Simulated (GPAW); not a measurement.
A run of GPAW 26.7.0 is set up as follows.

The input run.py:

```python
import json
import numpy as np
from ase.dft.bandgap import bandgap
from ase.io import read, write
from gpaw import GPAW, PW

atoms = read('POSCAR')
atoms.set_initial_magnetic_moments([0.0, 0.0, 3.0, -3.0])

calc = GPAW(mode=PW(600),
            xc={'name': 'vdW-DF', 'backend': 'libvdwxc'},
            kpts={'size': (8, 8, 5), 'gamma': True},
            occupations={'name': 'fermi-dirac', 'width': 0.05},
            nbands=40,
            convergence={'density': 1e-05, 'energy': 1e-05},
            maxiter=150,
            txt='gpaw.txt')
atoms.calc = calc
energy = atoms.get_potential_energy()
forces = atoms.get_forces()
calc.write('gs.gpw')
write('result.traj', atoms)
print(f'Energy: {energy:.6f} eV')
print('Forces (eV/A):')
print(forces.round(4))
print('Moments:', calc.get_magnetic_moments().round(3))
print('Fermi level:', round(calc.get_fermi_level(), 4), 'eV')
print(f'Gap: {bandgap(calc)[0]:.4f} eV, direct: {bandgap(calc, direct=True)[0]:.4f} eV')

size = (12, 12, 8)
dense = calc.fixed_density(kpts={'size': size, 'gamma': True}, update_fermi_level=True,
                           convergence={'bands': 'CBM+2.0', 'eigenstates': 1e-7}, txt='dense.txt')
ef = dense.get_fermi_level()
index = np.round(dense.get_bz_k_points() * size).astype(int) % size
recip = 2 * np.pi * atoms.cell.reciprocal()
sheets = []
for s, e_kn in enumerate(dense.eigenvalues()):
    for n in range(e_kn.shape[1] - 2):
        if e_kn[:, n].min() < ef < e_kn[:, n].max():
            e = np.empty(size)
            e[tuple(index.T)] = e_kn[dense.get_bz_to_ibz_map(), n] - ef
            de = np.array([(np.roll(e, -1, c) - np.roll(e, 1, c)) * size[c] / 2 for c in range(3)])
            v = np.linalg.norm(np.einsum('vc,cxyz->vxyz', np.linalg.inv(recip), de), axis=0)
            w = np.exp(-(e / 0.1)**2) / (0.1 * np.pi**0.5)
            sheets.append({'spin': s, 'band': n, 'filled': (e < 0).mean(), 'dos': w.mean(), 'bottom': e.min(), 'top': e.max(),
                           'velocity': (w * v).sum() / w.sum() * 1.519267e5, 'slice': e[:, :, 0].round(3).tolist()})
            print(f'spin {s} band {n}: filled share {sheets[-1]["filled"]:.3f}, from {e.min():.3f} to {e.max():.3f} eV,',
                  f'{w.mean():.3f} states/eV, mean velocity {sheets[-1]["velocity"]:.3e} m/s')
print('Fermi level on the dense mesh:', round(ef, 4), 'eV,', len(sheets), 'sheets')
json.dump({'ef': ef, 'sheets': sheets}, open('fermi.json', 'w'))
```

Contents of POSCAR:

```
FeSb
1.0
    4.0600000000      0.0000000000      0.0000000000
   -2.0300000000      3.5160631394      0.0000000000
    0.0000000000      0.0000000000      5.1300000000
Sb Fe
2 2
Direct
    0.6666666667      0.3333333333      0.7500000000
    0.3333333333      0.6666666667      0.2500000000
    0.0000000000      0.0000000000      0.5000000000
    0.0000000000      0.0000000000      0.0000000000
```

Potentials or basis: GPAW PAW data sets (gpaw-data 1.2.1), pw.

Run with:

```bash
$ OMP_NUM_THREADS=1 python run.py
```

(1) Estimate the site moments.

(2) What does it give for the band gap on the k mesh?

Results:

(1) Sb -0.00; Fe +0.88, -0.88 μB.

(2) none (metal or under the smearing width).

Caveat: the PAW data sets were made with another functional, which shifts forces and pressure a little.

Run time: the GPAW run behind this took 12 min (wall time) on one thread of Arm Neoverse V2. The host was shared with other jobs.
